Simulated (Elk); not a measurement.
## TlBr under changes of volume

One of the cells (31.522 Å³/atom); the others are scaled copies at fixed shape and fractional positions:

```
Tl Br
1.0
     3.98000    0.00000    0.00000
     0.00000    3.98000    0.00000
     0.00000    0.00000    3.98000
Tl Br
1 1
Direct
  0.00000 0.00000 0.00000
  0.50000 0.50000 0.50000
```

```yaml
Program: Elk 11.2.3 (patched build)
Functional: revPBE
Potentials_or_basis: APW+lo converged
rgkmax: 10
k_mesh: 6 × 6 × 6
Occupations: fermi-dirac, width 0.05 eV
Spin: no spin polarisation
```

```csv
volume (Å³/atom),energy over the lowest point (meV/atom),gap on the mesh (eV)
29.631,65.68,1.79
30.262,48.85,1.85
30.892,34.73,1.91
31.522,23.01,1.97
32.153,13.48,2.02
32.783,?,?
33.414,0.00,2.12
```

What does the run at 32.783 Å³/atom give?

Energy over the lowest point 5.87 meV/atom; gap on the mesh 2.07 eV.

Worked out: A Birch-Murnaghan fit of order 3 (a polynomial in V^(-2/3)) to the other rows has no minimum within the range. It gives 5.87 meV/atom at 32.783 Å³/atom, against the run's 5.87. A straight line through the other rows of the gap, of slope 2.76 eV per unit of ln V (its deformation potential), gives 2.07 eV, against the run's 2.07.

Energies are extrapolated to zero smearing.

Caveats: spin-orbit coupling is left out, which as a rule narrows the gap of such compounds by several tenths of an eV.

A mesh can miss the band edges.

Cost: 7 timed runs behind this (revPBE equation of state; inputs of 2 atoms) took 28 to 32 s of wall time each (median 31 s), on 2 threads of Intel Xeon Platinum 8488C (Sapphire Rapids). The hosts were shared with other jobs.
